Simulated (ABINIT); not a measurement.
The system is CaSi2.

```
Ca Si
1.0
     3.85000    0.00000    0.00000
    -1.92500    3.33420    0.00000
     0.00000    0.00000    5.20000
Ca Si
1 2
Direct
  0.00000 0.00000 0.00000
  0.66667 0.33333 0.60000
  0.33333 0.66667 0.40000
```

Measurements of this composition are mostly on another form, of space group No. 166.

Base run:

* Program: ABINIT 10.8.3 (patched build)
* Functional: PBE
* Potentials or basis: JTH PAW PBE v2.0
* Cutoff: 517 eV
* k mesh: 10 × 10 × 6
* Occupations: fermi-dirac, width 0.05 eV
* Spin: no spin polarisation

Its results: band gap on the k mesh none (metal or under the smearing width); pressure -1.3 GPa; largest force 0.838 eV/Å.

**Question.** The run is repeated on the same cell with these changes: k mesh from 10 × 10 × 6 to 3 × 3 × 2. What comes out?

**Answer.** Band gap on the k mesh none (metal or under the smearing width); pressure -0.7 GPa; largest force 1.017 eV/Å.

Caveats: some runs use coarse meshes; forces of over 1 eV/Å show positions far from the minimum, so gaps and moduli don't describe the material at rest (some runs).

Timing: of two timed runs behind this (PBE single point; inputs of 3 atoms), the shorter took 9.6 s of wall time and the longer 60 s, on one thread of Arm Neoverse V2. Launch command: `abinit run.abi > log 2>&1`. The hosts were shared, so the times are rough.
